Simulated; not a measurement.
ZrSeS: the effect of functional

Crystal: ZrSeS.

```
Zr Se S
1.0
     3.82357    0.00000    0.00000
    -1.91179    3.31131    0.00000
     0.00000    0.00000    6.35710
Zr Se S
1 1 1
Direct
  0.00000 0.00000 0.01251
  0.66667 0.33333 0.75338
  0.33333 0.66667 0.23411
```

The cell comes from a database or a generator and needn't be the stable form of this composition.

The cell isn't the ideal one: volume scaled by 1.06.

Alike in all runs:

* Program: an electronic-structure code
* Task: single point
* Potentials or basis: built-in PAW
* k mesh: 8 × 8 × 5
* Occupations: fermi-dirac, width 0.05 eV
* Spin: no spin polarisation

```tsv
functional	cutoff	gap on the mesh (eV)	pressure (GPa)	largest force (eV/Å)
LDA	420 eV (not typed: the program's choice for these potentials)	0.67	-8.1	0.89
PBEsol	420 eV (not typed: the program's choice for these potentials)	?	?	?
r2SCAN	500 eV (not typed: the program's choice for these potentials)	1.08	-4.5	0.64
```

Question: What does the run with functional PBEsol give?

Answer: gap on the mesh 0.71 eV; pressure -6.4 GPa; largest force 0.75 eV/Å.

Caveats: odd divisions of the mesh miss points on the zone boundary, where band edges often lie, so the gap on the mesh can be too wide; the PAW data sets come from PBE, with cores solved anew for the run's functional, which leaves a small shift of forces and pressure; this functional lacks dispersion, which binds the layers, so the pressure and a relaxed spacing across them are unreliable (some runs).

A k mesh can miss the band edges.

Runs at the PBE level aren't shown here.

Wall time of the runs with 3 atoms in the input: LDA single point, 3.7 s; PBEsol single point, 5.7 s; r2SCAN single point, 8.2 s. They ran on one thread of Intel Xeon at 2.3 GHz. Launch command: `dft run input.yaml --threads 1 --pin off --max-ram 3584MiB --backend cpu --events-out ev --progress --plain --runs-dir out`. This isn't a like-for-like benchmark. The hosts were shared, so the times are rough. The program was a development build.
